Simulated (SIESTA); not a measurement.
**SbAs under changes of volume**

One of the cells (26.599 Å³/atom); the others are scaled copies at fixed shape and fractional positions:

```
Sb As
1.0
     2.03271    1.17359    3.71659
    -2.03271    1.17359    3.71659
     0.00000   -2.34718    3.71659
Sb As
1 1
Direct
  0.77090 0.77090 0.77090
  0.22910 0.22910 0.22910
```

The cell is a database's computed one.

```yaml
Program: SIESTA 5.4.2
Functional: PBEsol
Potentials_or_basis: PseudoDojo 0.4 standard (PBEsol files)
Basis: DZP (energy shift 0.003 Ry; two zetas on semicore shells)
Grid_cutoff: 500 Ry
Energy_shift: 0.003 Ry
k_mesh: 8 × 8 × 8
Occupations: fermi-dirac, width 0.05 eV
Spin: no spin polarisation
```

| volume (Å³/atom) | energy over the lowest point (meV/atom) | pressure (GPa) | largest force (eV/Å) |
| --- | --- | --- | --- |
| 25.003 | 15.80 | 3.9 | 0.849 |
| 25.535 | 5.55 | 2.3 | 0.707 |
| 26.067 | 0.43 | 0.8 | 0.562 |
| 26.599 | 0.00 | -0.5 | 0.429 |
| 27.131 | 5.86 | -1.7 | 0.315 |
| 27.663 | 13.39 | -2.8 | 0.200 |
| 28.194 | ? | ? | ? |

Question: What does the run at 28.194 Å³/atom give?

Answer: Energy over the lowest point 24.20 meV/atom; pressure -3.7 GPa; largest force 0.087 eV/Å.

Worked out: A Birch-Murnaghan fit of order 3 (a polynomial in V^(-2/3)) to the other rows has its minimum at 26.31 Å³/atom with B0 = V·E''(V) = 70 GPa and B' = 5.9 at fixed shape and positions, which overstates the stiffness. It gives 25.26 meV/atom at 28.194 Å³/atom, against the run's 24.20, and -dE/dV = -4.0 GPa, against -3.7.

Energies are extrapolated to zero smearing.

Caveats: the basis of atomic orbitals isn't converged, which shifts pressures, moduli and gaps.

Run times: 7 timed runs behind this (PBEsol single point; inputs of 2 atoms) needed 34 to 37 s of wall time each (median 35 s), on one thread of Arm Neoverse V1. Launch command of the longest: `siesta SbAs.fdf > SbAs.out 2>&1`. The hosts were shared, so the times are rough.
